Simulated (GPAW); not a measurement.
# NbAl3 (I4/mmm) in GPAW: further runs

Runs on NbAl3. Level: PBE. Tasks: optical spectrum.

Program: GPAW 26.7.0. These are calculated values, not measurements. Logs are shortened: lines on timing, memory, paths and dates and some standing lists are left out, and cuts for length are marked. The log counts tension as positive stress, the text compression.

## (1) The crystal as given

The structure is tetragonal, space group I4/mmm (No. 139). Conventional cell: a = 3.808 Å, b = 3.808 Å, c = 8.527 Å, α = 90.00°, β = 90.00°, γ = 90.00°. Nb (site symmetry 4/mmm) is surrounded by 12 Al at 2.69 to 2.86 Å. Al (site symmetry -4m2) has 8 Al at 2.69 to 2.86 Å and 4 Nb at 2.86 Å as nearest neighbours. Around Al (site symmetry 4/mmm) lie 4 Nb at 2.69 Å and 8 Al at 2.86 Å.

The cell comes from a database or a generator and needn't be the stable form of this composition.

## (2) Optical spectrum, PBE

Input file run.py:

```python
from ase.dft.bandgap import bandgap
from ase.io import read, write
from gpaw import GPAW, PW
from gpaw.response.df import DielectricFunction

atoms = read('POSCAR')

calc = GPAW(mode=PW(400),
            xc='PBE',
            kpts={'size': (8, 8, 8), 'gamma': True},
            occupations={'name': 'fermi-dirac', 'width': 0.05},
            nbands=24,
            convergence={'density': 1e-06},
            maxiter=150,
            txt='gpaw.txt')
atoms.calc = calc
energy = atoms.get_potential_energy()
calc.write('gs.gpw')
write('result.traj', atoms)
print(f'Energy: {energy:.6f} eV')
print('Fermi level:', round(calc.get_fermi_level(), 4), 'eV')
print(f'Gap: {bandgap(calc)[0]:.4f} eV, direct: {bandgap(calc, direct=True)[0]:.4f} eV')

dense = calc.fixed_density(kpts={'size': (10, 10, 10), 'gamma': True},
                           nbands=57, convergence={'bands': 51, 'eigenstates': 1e-7},
                           update_fermi_level=True, txt='dense.txt')
dense.write('dense.gpw', mode='all')

df = DielectricFunction('dense.gpw', frequencies={'type': 'nonlinear', 'domega0': 0.05, 'omega2': 10},
                        eta=0.1, ecut=50, nbands=51, rate='eta', txt='df.txt')
for direction in ['x', 'z']:
    df.get_dielectric_function(xc='RPA', direction=direction, filename=f'df_{direction}.csv')
```

Input file POSCAR:

```
NbAl3
1.0
   -1.9041168778      1.9041168778      4.2636410940
    1.9041168778     -1.9041168778      4.2636410940
    1.9041168778      1.9041168778     -4.2636410940
Nb Al
1 3
Direct
    0.0000000000      0.0000000000      0.0000000000
    0.2500000000      0.7500000000      0.5000000000
    0.7500000000      0.2500000000      0.5000000000
    0.5000000000      0.5000000000      0.0000000000
```

Potentials or basis: GPAW PAW data sets (gpaw-data 1.2.1), pw.

Command:

```console
OMP_NUM_THREADS=1 python run.py
```

gpaw.txt:

```text
__  _  _
 | _ |_)|_||  |
 |__||  | ||/\| - 26.7.0

Input parameters:
  mode=PW(ecut=400.0),
  convergence={'density': 1e-06},
  kpts=MonkhorstPack(size=(8, 8, 8), gamma=True),
  maxiter=150,
  nbands=24,
  occupations=Occupations(name='fermi-dirac', width=0.05),
  xc=XC(name='PBE')

Diagonalizing LCAO Hamiltonian
Converting LCAO to pw mode

       Al
         Al

            Al

       Nb

Atoms  # Å, Bohr magnetons
|   | symbol |        x |        y |        z |    initial magnetic moments |
|---|--------|----------|----------|----------|-----------------------------|
| 0 |     Nb | 0.000000 | 0.000000 | 0.000000 | ( 0.0000,  0.0000,  0.0000) |
| 1 |     Al | 1.904117 | 0.000000 | 2.131821 | ( 0.0000,  0.0000,  0.0000) |
| 2 |     Al | 0.000000 | 1.904117 | 2.131821 | ( 0.0000,  0.0000,  0.0000) |
| 3 |     Al | 0.000000 | 0.000000 | 4.263641 | ( 0.0000,  0.0000,  0.0000) |

Unit cell  # Å
| periodic |         x |         y |         z |  lengths |     angles |
|----------|-----------|-----------|-----------|----------|------------|
|      yes | -1.904117 |  1.904117 |  4.263641 | 5.042812 | 135.631005 |
|      yes |  1.904117 | -1.904117 |  4.263641 | 5.042812 | 135.631005 |
|      yes |  1.904117 |  1.904117 | -4.263641 | 5.042812 |  64.551326 |

Number of symmetries: 16
Symmetry operations  # r_c * U_cc + t_c -> r_c
|    | kind |            matrix            |
|----|------|------------------------------|
|  0 |  σ   |  1, 1, 1,  0, 0,-1,  0,-1, 0 |
|  1 |  C4  |  1, 1, 1,  0, 0,-1, -1, 0, 0 |
|  2 |  E   |  1, 0, 0,  0, 1, 0,  0, 0, 1 |
|  3 |  σ   |  1, 0, 0,  0, 1, 0, -1,-1,-1 |
|  4 |  σ   |  0, 1, 0,  1, 0, 0,  0, 0, 1 |
|  5 |  C2  |  0, 1, 0,  1, 0, 0, -1,-1,-1 |
|  6 |  C2  |  0, 0, 1, -1,-1,-1,  1, 0, 0 |
|  7 |  S4  |  0, 0, 1, -1,-1,-1,  0, 1, 0 |
|  8 |  C4  |  0, 0,-1,  1, 1, 1,  0,-1, 0 |
|  9 |  σ   |  0, 0,-1,  1, 1, 1, -1, 0, 0 |
| 10 |  σ   |  0,-1, 0, -1, 0, 0,  1, 1, 1 |
| 11 |  C2  |  0,-1, 0, -1, 0, 0,  0, 0,-1 |
| 12 |  C2  | -1, 0, 0,  0,-1, 0,  1, 1, 1 |
| 13 |  i   | -1, 0, 0,  0,-1, 0,  0, 0,-1 |
| 14 |  S4  | -1,-1,-1,  0, 0, 1,  1, 0, 0 |
| 15 |  C2  | -1,-1,-1,  0, 0, 1,  0, 1, 0 |

BZ-sampling:
  Number of BZ points: 512
  Number of IBZ points: 59

  Monkhorst-Pack size: [8, 8, 8]
  Monkhorst-Pack shift: [0.0625, 0.0625, 0.0625]

K-points  # in reciprocal-cell coordinates
|     |                                coordinates |     weight |
|-----|--------------------------------------------|------------|
|   0 | (  0.00000000,   0.00000000,   0.00000000) | 0.00195312 |
|   1 | (  0.12500000,  -0.12500000,   0.00000000) | 0.00781250 |
|   2 | (  0.12500000,  -0.12500000,   0.12500000) | 0.00781250 |
|   3 | (  0.12500000,   0.00000000,   0.00000000) | 0.01562500 |
|   4 | (  0.12500000,   0.12500000,  -0.12500000) | 0.00390625 |
|   5 | (  0.25000000,  -0.25000000,   0.00000000) | 0.00781250 |
|   6 | (  0.25000000,  -0.25000000,   0.12500000) | 0.01562500 |
|   7 | (  0.25000000,  -0.25000000,   0.25000000) | 0.00781250 |
|   8 | (  0.25000000,  -0.12500000,   0.00000000) | 0.03125000 |
|   9 | (  0.25000000,  -0.12500000,   0.12500000) | 0.01562500 |
| ... |                                            |            |
|  58 | (  0.50000000,   0.50000000,   0.50000000) | 0.00195312 |

Plane wave coefficients: 1138
Cutoff: 400.0 eV

Spin-components: 1 (collinear spins)
Bands:           24
Projectors:      21
Spin-degeneracy: 2
Datatype:        complex128

Parallelization:
  kpt:    1
  domain: 1
  band:   1

Density:
  Valence electrons: 22.0
  Components: 1
  Grid points: [24 24 24]
  Charge: 0.0  # |e|

Potential:
  Grid points: [24 24 24]

species:
  Nb:
    name:    Niobium
    Z:       41.0
    valence: 13
    core:    28
    charge:  0.0  # [|e|]
    compensation charges:
      type: gauss
      rc: 0.40  # [Å]
      lmax: 2
    cutoffs:
      filter: 2.35  # [Å]
      core: 1.51  # [Å]
    projectors
    | kind |    occ | energy [eV] | rcut [Å] |
    |------|--------|-------------|----------|
    |   4s |  2.000 |     -58.361 |    1.323 |
    |   5s |  1.000 |      -3.980 |    1.323 |
    |   4p |  6.000 |     -34.526 |    1.323 |
    |   5p |  0.000 |      -1.111 |    1.323 |
    |   4d |  4.000 |      -3.041 |    1.244 |
    |    d |        |      24.171 |    1.244 |

    Using partial waves for Nb as LCAO basis

  Al:
    name:    Aluminium
    Z:       13.0
    valence: 3
    core:    10
    charge:  0.0  # [|e|]
    compensation charges:
      type: gauss
      rc: 0.34  # [Å]
      lmax: 2
    cutoffs:
      filter: 1.91  # [Å]
      core: 2.36  # [Å]
    projectors
    | kind |    occ | energy [eV] | rcut [Å] |
    |------|--------|-------------|----------|
    |   3s |  2.000 |      -7.753 |    1.085 |
    |   3p |  1.000 |      -2.712 |    1.085 |
    |    s |        |      19.459 |    1.085 |
    |    p |        |      24.499 |    1.085 |
    |    d |        |       0.000 |    1.085 |

    Using partial waves for Al as LCAO basis

Reference energy: -123716.417584  # eV

eigensolver:
  PPCG
  Converge bands: occupied
  niter=2

density mixing:
  MSR1-Mixer
  Pratt-step length: 0.05
  Maximum mixing coefficient: 0.75
  Old densities: 10
  SVD Regularization: 0.005
  Good broyden scale: 1.0
  Trust region scale: 1.0
  Backstep threshold: 4.0
  History deletion threshold: 6.0
  Fourier metric: weight=20.0, sigma=0.015

occupation numbers:
  Fermi-Dirac:
    width: 0.0500  # eV

poisson solver:
  ecut: 3200.0  # eV

xc functional:
  name: PBE with 2 nearest neighbor stencil

convergence criteria:
- Maximum integral of absolute [dens]ity change: 1e-06 electrons / valence electron
- Maximum [total energy] change in last 3 cyles: 0.0005 eV / valence electron
- Maximum integral of absolute [eigenst]ate change: 4e-08 eV^2 / valence electron
maximum number of iterations: 150

SCF iterations
|iter     | |      energy | eigst |  dens |
|---------|-|-------------|-------|-------|
|iter:   1| |  -24.170047 | +0.11 |       |
|iter:   2| |  -23.861146 | -2.26 | -0.93 |
|iter:   3| |  -23.211942 | -1.30 | -0.98 |
|iter:   4| |  -23.205686 | -2.91 | -1.41 |
|iter:   5| |  -23.202666c| -2.89 | -1.68 |
|iter:   6| |  -23.202514c| -4.09 | -2.41 |
|iter:   7| |  -23.202489c| -5.37 | -3.05 |
|iter:   8| |  -23.202490c| -7.46c| -3.98 |
|iter:   9| |  -23.202489c| -7.47c| -4.42 |
|iter:  10| |  -23.202490c| -8.25c| -5.33 |
|iter:  11| |  -23.202490c| -9.31c| -5.96 |
|iter:  12| |  -23.202490c|-10.00c| -6.61c|

Converged in 12 steps
Energy contributions relative to reference atoms: (reference = -123716.417584)

Energy contributions:
  Kinetic:          22.038067
  Coulomb:         -18.454285
  Zero:             -0.045722
  External:          0.000000
  Xc:              -26.738972
  Entropy:          -0.003156
  Spinorbit:         0.000000
  ----------------------------
  Free energy:     -23.204067
  Extrapolated:    -23.202490

dipole moment: (-10.214608, -10.214608, -8.256249)  # |e|*Ang

Fermi level: 9.178
Eigenvalues  # (at kpt = [0.000, 0.000, 0.000])
| band index |      eig [eV] | occ [0-2] |
|------------|---------------|-----------|
|          0 |       -45.347 |     2.000 |
|        ... |               |           |
|          2 |       -21.577 |     2.000 |
|          3 |       -21.414 |     2.000 |
|          4 |        -1.393 |     2.000 |
|          5 |         5.308 |     2.000 |
|          6 |         6.285 |     2.000 |
|          7 |         6.407 |     2.000 |
[... 8 lines left out ...]
|         16 |        13.721 |     0.000 |
|         17 |        13.939 |     0.000 |
|        ... |               |           |
|         23 |        23.387 |     0.000 |

No gap
No difference between direct/indirect transitions
# Writing to gs.gpw (mode='')
```

stdout:

```text
Energy: -23.202490 eV
Fermi level: 9.1778 eV
Gap: 0.0000 eV, direct: 0.0000 eV
```

Run time: 8.1 min. Hardware: 1 thread of Intel Xeon Platinum 8259CL at 2.50GHz (Skylake/Cascade Lake), shared host; peak memory 0.49 GiB.

What came out:

* Free energy: -23.2041 eV
* Band gap on the k mesh: none (metal or under the smearing width)

Dielectric function (mean over the directions given):
```tsv
energy (eV)	real part	imaginary part
0.25	6.57	28.94
0.67	25.11	10.67
1.15	26.19	13.62
1.66	24.48	22.98
2.18	11.71	24.36
2.66	14.53	23.25
3.17	2.11	23.65
3.56	-0.54	18.00
4.03	-0.18	19.00
4.51	-2.17	16.54
5.01	-3.87	17.31
5.53	-6.51	13.71
6.07	-8.42	10.74
6.55	-8.35	7.83
6.87	-8.64	6.08
7.38	-7.27	3.81
7.90	-5.76	2.42
8.43	-4.54	1.97
8.89	-3.92	1.38
9.47	-3.35	1.13
9.76	-3.01	0.99
10.26	-2.55	0.71
10.78	-2.19	0.61
11.31	-1.81	0.48
11.85	-1.46	0.35
12.30	-1.26	0.34
12.77	-1.06	0.33
13.24	-0.94	0.25
13.72	-0.77	0.20
14.22	-0.62	0.18
14.73	-0.49	0.14
15.26	-0.36	0.14
15.80	-0.26	0.11
16.21	-0.17	0.11
16.78	-0.09	0.11
17.36	0.00	0.10
17.96	0.08	0.09
18.58	0.15	0.09
19.22	0.21	0.08
19.87	0.27	0.07
```

Caveat: the intraband term hangs on this k mesh; the long-wavelength limit can be off by several per cent where d states take part; spectra need much finer meshes, so this one isn't converged; independent-particle spectra lack excitons.

## (3) Optical spectrum, PBE

This run uses another cell than the first one, of 15.77 Å³/atom, 1.020 times its volume.

run.py is that of step 2.

Input file POSCAR:

```
NbAl3
1.0
   -1.9169829227      1.9169829227      4.2924503537
    1.9169829227     -1.9169829227      4.2924503537
    1.9169829227      1.9169829227     -4.2924503537
Nb Al
1 3
Direct
    0.0000000000      0.0000000000      0.0000000000
    0.2500000000      0.7500000000      0.5000000000
    0.7500000000      0.2500000000      0.5000000000
    0.5000000000      0.5000000000      0.0000000000
```

Potentials or basis: GPAW PAW data sets (gpaw-data 1.2.1), pw.

Command:

```console
OMP_NUM_THREADS=1 python run.py
```

gpaw.txt:

```text
__  _  _
 | _ |_)|_||  |
 |__||  | ||/\| - 26.7.0

Input parameters:
  mode=PW(ecut=400.0),
  convergence={'density': 1e-06},
  kpts=MonkhorstPack(size=(8, 8, 8), gamma=True),
  maxiter=150,
  nbands=24,
  occupations=Occupations(name='fermi-dirac', width=0.05),
  xc=XC(name='PBE')

Diagonalizing LCAO Hamiltonian
Converting LCAO to pw mode

       Al
         Al

            Al

       Nb

Atoms  # Å, Bohr magnetons
|   | symbol |        x |        y |        z |    initial magnetic moments |
|---|--------|----------|----------|----------|-----------------------------|
| 0 |     Nb | 0.000000 | 0.000000 | 0.000000 | ( 0.0000,  0.0000,  0.0000) |
| 1 |     Al | 1.916983 | 0.000000 | 2.146225 | ( 0.0000,  0.0000,  0.0000) |
| 2 |     Al | 0.000000 | 1.916983 | 2.146225 | ( 0.0000,  0.0000,  0.0000) |
[... 163 lines left out ...]
|---------|-|-------------|-------|-------|
|iter:   1| |  -24.226982 | +0.09 |       |
|iter:   2| |  -23.905648 | -2.26 | -0.92 |
|iter:   3| |  -23.241418 | -1.29 | -0.97 |
|iter:   4| |  -23.233553 | -2.90 | -1.40 |
|iter:   5| |  -23.229729 | -2.87 | -1.67 |
|iter:   6| |  -23.229533c| -4.06 | -2.40 |
|iter:   7| |  -23.229501c| -5.32 | -3.03 |
|iter:   8| |  -23.229502c| -7.37 | -3.97 |
|iter:   9| |  -23.229502c| -7.47c| -4.40 |
|iter:  10| |  -23.229502c| -8.19c| -5.28 |
|iter:  11| |  -23.229502c| -9.24c| -5.93 |
|iter:  12| |  -23.229502c| -9.96c| -6.63c|

Converged in 12 steps
Energy contributions relative to reference atoms: (reference = -123716.417584)

Energy contributions:
  Kinetic:          17.725230
  Coulomb:         -15.085698
  Zero:             -0.042638
  External:          0.000000
  Xc:              -25.824726
  Entropy:          -0.003340
  Spinorbit:         0.000000
  ----------------------------
  Free energy:     -23.231172
  Extrapolated:    -23.229502

dipole moment: (-10.285253, -10.285253, -8.313412)  # |e|*Ang

Fermi level: 8.960
Eigenvalues  # (at kpt = [0.000, 0.000, 0.000])
| band index |      eig [eV] | occ [0-2] |
|------------|---------------|-----------|
|          0 |       -45.620 |     2.000 |
|        ... |               |           |
|          2 |       -21.840 |     2.000 |
|          3 |       -21.675 |     2.000 |
|          4 |        -1.500 |     2.000 |
|          5 |         5.129 |     2.000 |
|          6 |         6.099 |     2.000 |
|          7 |         6.254 |     2.000 |
[... 8 lines left out ...]
|         16 |        13.392 |     0.000 |
|         17 |        13.585 |     0.000 |
|        ... |               |           |
|         23 |        22.978 |     0.000 |

No gap
No difference between direct/indirect transitions
# Writing to gs.gpw (mode='')
```

stdout:

```text
Energy: -23.229502 eV
Fermi level: 8.9602 eV
Gap: 0.0000 eV, direct: 0.0000 eV
```

Wall time 7.7 min (1 thread of Intel Xeon Platinum 8259CL at 2.50GHz (Skylake/Cascade Lake), shared host); peak memory 0.5 GiB.

What came out:

```
Free energy            : -23.2312 eV
Band gap on the k mesh : none (metal or under the smearing width)
```

Dielectric function (mean over the directions given):
```
energy (eV)  real part  imaginary part
       0.25       6.97           29.34
       0.67      25.53           11.09
       1.15      26.23           14.02
       1.66      24.14           22.77
       2.18      12.07           23.43
       2.66      14.99           24.87
       3.17       1.72           23.36
       3.56       0.64           17.17
       4.03      -0.11           18.26
       4.51      -1.31           16.58
       5.01      -5.08           16.95
       5.53      -6.92           13.79
       6.07      -9.05            9.98
       6.55      -8.55            7.31
       6.87      -8.37            4.90
       7.38      -6.82            3.10
       7.90      -5.43            2.10
       8.43      -4.50            1.80
       8.89      -3.68            1.34
       9.47      -3.19            1.03
       9.76      -2.92            0.88
      10.26      -2.41            0.66
      10.78      -2.08            0.51
      11.31      -1.73            0.40
      11.85      -1.37            0.35
      12.30      -1.18            0.32
      12.77      -1.05            0.31
      13.24      -0.89            0.23
      13.72      -0.72            0.19
      14.22      -0.58            0.17
      14.73      -0.44            0.14
      15.26      -0.33            0.13
      15.80      -0.21            0.11
      16.21      -0.14            0.11
      16.78      -0.06            0.10
      17.36       0.02            0.09
      17.96       0.10            0.09
      18.58       0.16            0.08
      19.22       0.23            0.08
      19.87       0.29            0.07
```

Caveat: the intraband term hangs on this k mesh; the long-wavelength limit can be off by several per cent where d states take part; spectra need much finer meshes, so this one isn't converged; independent-particle spectra lack excitons.
